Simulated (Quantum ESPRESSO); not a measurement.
SnSe, 2 atoms in the cell. The typed cell holds 2 atoms: a = 4.257 Å, b = 4.257 Å, c = 4.257 Å, α = 60.00°, β = 60.00°, γ = 60.00°.  The cell isn't the ideal one: atoms moved at random, drawn with an rms of 0.05 Å.

| Property | Result |
| --- | --- |
| Program | Quantum ESPRESSO 7.5 |
| Task | single point |
| Functional | PBE |
| Potentials or basis | SSSP 1.3 efficiency PBE |
| Cutoff | 816 eV |
| Density cutoff | 6531 eV |
| k mesh | 8 × 8 × 8 |
| Occupations | fermi-dirac, width 0.05 eV |
| Spin | no spin polarisation |
| Mixing beta | 0.5 |
| Most SCF iterations | 120 |
| SCF threshold | 4e-10 Ry |

Potentials or basis: SSSP 1.3 efficiency PBE.

Run with:

```sh
$ OMP_NUM_THREADS=1 pw.x -in pw.in > pw.out
```

Hardware: 1 thread of Arm Neoverse V2, with other jobs on the host.

Problem. Estimate the wall time of this run.

Solution. Wall time 2.9 min on 1 thread of Arm Neoverse V2, with other jobs on the host, peak memory 0.44 GiB. Counts: scf iterations 9, bands 16, k points 260, g dense 65427.
